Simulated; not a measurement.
The calculation used DFT PBE, scalar-relativistic, plane waves, PAW. All cells share a 420 eV cutoff and Γ-centred k meshes spaced at most about 0.3 Å⁻¹ (about 0.25 or finer for metals, 2π included). No spin polarisation.

These are static total energies at zero pressure.

Two relaxed structures of SrSi6:

A.

Space group P6/mmm (No. 191). a = 6.827 Å, b = 6.827 Å, c = 5.008 Å, α = 90.00°, β = 90.00°, γ = 120.00°
```json
{"atom": "Sr", "site": "1a", "symmetry": "6/mmm", "x": "0.0000", "y": "0.0000", "z": "0.0000"}
{"atom": "Si", "site": "6k", "symmetry": "m2m", "x": "0.3320", "y": "0.0000", "z": "0.5000"}
```

B.

Space group Cmcm (No. 63). a = 4.478 Å, b = 10.316 Å, c = 11.767 Å, α = 90.00°, β = 90.00°, γ = 90.00°
| atom | site | symmetry | x | y | z |
| --- | --- | --- | --- | --- | --- |
| Sr | 4c | m2m | 0.5000 | 0.2263 | 0.7500 |
| Si | 8f | m.. | 0.0000 | 0.0224 | 0.6007 |
| Si | 8f | m.. | 0.0000 | 0.2465 | 0.9620 |
| Si | 8f | m.. | 0.5000 | 0.0586 | 0.1479 |

Question: Which would you expect to be lower, and how large is the difference?

Answer: B is lower, by 0.34 eV/atom. A has space group P6/mmm (No. 191), 28.9 Å³/atom and no gap on its mesh; B has space group Cmcm (No. 63), 19.4 Å³/atom and no gap. Counting Si atoms around Sr (those within 1.25 times the shortest such distance or 1.15 times the sum of covalent radii), A has Sr 12 and B has Sr 18. A holds Si–Si nets (shortest 2.27 Å); B holds Si–Si bonds in all directions (shortest 2.39 Å). The denser one is the lower, and pressure would at first widen the difference. In A, Sr is surrounded by 12 Si at 3.38 Å; Si is surrounded by 3 Si at 2.27–2.29 Å and 2 Sr at 3.38 Å. In B, Sr has 18 Si at 3.18–3.54 Å; around Si on its first site lie 4 Si at 2.42–2.45 Å, 1 Si at 3.22 Å, 7 Si at 3.51–3.70 Å and 3 Sr at 3.52–3.54 Å; Si on its second site has 4 Si at 2.39–2.43 Å, 1 Si at 3.22 Å and 3 Sr at 3.36–3.40 Å; 1 more site not described. Origin: A, invented; B, reached from a Materials Project cell.

Cells relaxed within their symmetry can be saddle points.
